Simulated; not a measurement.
# CaF2: a tetragonal deformation path

The task here is to estimate one member of a computed series from the others.

Program: an electronic-structure code. Level of theory: DFT r2SCAN, scalar-relativistic, plane waves, PAW. These are calculated values, not measurements.

## The starting structure

The structure is tetragonal, space group P4/mmm (No. 123). Conventional cell: a = 3.750 Å, b = 3.750 Å, c = 3.023 Å, α = 90.00°, β = 90.00°, γ = 90.00°. Around Ca (site symmetry 4/mmm) lie 8 F at 2.41 Å. Around F (site symmetry mmm) lie 4 Ca at 2.41 Å.

As a file:

```xyz
3
Lattice="3.7496 0.0000 0.0000 0.0000 3.7496 0.0000 0.0000 0.0000 3.0229" Properties=species:S:1:pos:R:3 pbc="T T T"
Ca    0.0000    0.0000    1.5114
F     0.0000    1.8748    0.0000
F     1.8748    0.0000    0.0000
```

It goes back to an entry of the Materials Project, which need not be the stable form.

No relaxation comes first: the listed cell is the starting point.

## Zero of energy

The reference gives a free energy of -3447.3520 eV, pressure -3.34 GPa, largest force 0.000 eV/Å and gap on the mesh 5.81 eV. It was computed beforehand with the settings of the runs below.

Set-up of the first run:

At fixed volume and fractional coordinates, lengths along (0.000, 0.000, 1.000) are scaled against those across it; ρ is that ratio over its starting value.

input.yaml reads:

```yaml
crystal:
  lattice:
    - [3.9583012, 0.0, 0.0]
    - [0.0, 3.9583012, 0.0]
    - [0.0, 0.0, 2.7124945175]
  atoms:
    - { symbol: Ca, position: [0.0, 0.0, 0.5] }
    - { symbol: F, position: [0.0, 0.5, 0.0] }
    - { symbol: F, position: [0.5, 0.0, 0.0] }
basis:
  ecutwfc: 500
kpoints:
  mp_grid: { grid: [8, 8, 8] }
hamiltonian:
  xc: r2scan
scf:
  occupations: { method: gaussian, width: 0.05 }
output:
  forces: true
  stress: true
  eigenvalues: true
```

Run with:

```
$ dft run input.yaml --threads 1 --pin off --max-ram 2560MiB --backend cpu --events-out ev --progress --plain --runs-dir out
```

Among the steps run: ρ = 0.850; ρ = 1.200; ρ = 0.920; Point ρ = 1.100; At ρ = 0.960; Point ρ = 1.050; At ρ = 0.800; ρ = 1.300.

One of the session's tables, all rows but one given; the rest of the session is left out.

The scan, with free energies counted from the undisturbed cell:

```
    ρ  ΔE (meV/atom)  pressure (GPa)  gap on the mesh (eV)
0.800          279.5            -1.8                  5.05
0.850          145.8            -2.4                  5.43
0.920           37.3            -2.9                  5.78
0.960            8.5            -3.1                  5.85
1.000            0.0            -3.3                  5.81
1.050           14.8            -3.6                  5.58
1.100              ?               ?                     ?
1.200          202.2            -3.9                  4.26
1.300          426.7            -3.8                  3.15
```

Q: Estimate the row for ρ = 1.100 from the others.

Worked estimate for «ΔE (meV/atom)». A straight line through the neighbours (1.050, 14.8) and (1.200, 202.2) gives 14.8 + (202.2 − 14.8) × (1.100 − 1.050) / (1.200 − 1.050) = 77.3; a parabola fitted to 4 rows on both sides gives 57.5.

As computed: ΔE (meV/atom): 55.1; pressure (GPa): -3.7; gap on the mesh (eV): 5.22. In «ΔE (meV/atom)» the line misses by +22.2 and the parabola by +2.4.

Time and hardware: 9 of the runs behind this (r2SCAN single point; inputs of 3 atoms) needed 5.5 to 8.2 s of wall time each (median 6 s), on one thread of Arm Neoverse V2. The hosts were shared with other jobs. The program was a development build.
